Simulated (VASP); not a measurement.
TePd:

```xyz
4
Lattice="4.1521 0.0000 0.0000 -2.0760 3.5958 0.0000 0.0000 0.0000 5.6719" Properties=species:S:1:pos:R:3 pbc="T T T"
Te    0.0000    2.3972    1.4180
Te    2.0761    1.1986    4.2539
Pd    0.0000    0.0000    0.0000
Pd    0.0000    0.0000    2.8359
```

```yaml
Program: VASP 6.6.1
Task: relaxation of cell and atoms
Functional: PBE
Potentials_or_basis: VASP PAW PBE potentials, release 64 (Te, Pd)
Cutoff: 600 eV
k_mesh: 12 × 12 × 7
Occupations: methfessel-paxton, width 0.1 eV
Spin: no spin polarisation
```

At the start: pressure 4.4 GPa; volume 21.17 Å³/atom.

Problem. Where does the relaxation end?

Solution. Over 6 steps the energy falls by 11.4 meV/atom and the volume is 22.02 Å³/atom (+4.0 %); space group P6_3/mmc (No. 194, to 0.05 Å).

The path:
| step | energy change (eV) | largest force (eV/Å) | pressure (GPa) | volume (Å³) |
| --- | --- | --- | --- | --- |
| 1 | 0.0000 | 0.0000 | 4.39 | 84.68 |
| 2 | 0.0019 | 0.0000 | -3.77 | 91.99 |
| 3 | -0.0455 | 0.0000 | -0.04 | 88.17 |
| 4 | -0.0455 | 0.0000 | 0.06 | 88.10 |
| 5 | -0.0456 | 0.0000 | 0.05 | 88.09 |
| 6 | -0.0456 | 0.0000 | 0.05 | 88.09 |

Final structure:
```
Te Pd
1.0
     4.21264    0.00000    0.00000
    -2.10632    3.64826    0.00000
     0.00000    0.00000    5.73167
Te Pd
2 2
Cartesian
  0.0000 2.4322 1.4329
  2.1063 1.2161 4.2988
  0.0000 0.0000 0.0000
  0.0000 0.0000 2.8658
```

Timing: the PBE cell relaxation behind this (4 atoms in its input) took 5.7 min of wall time on one MPI rank of Intel Xeon 6975P-C (Granite Rapids). The command was `mpirun -np 1 vasp_std > vasp.out`. The host was shared with other jobs, which can slow a run.
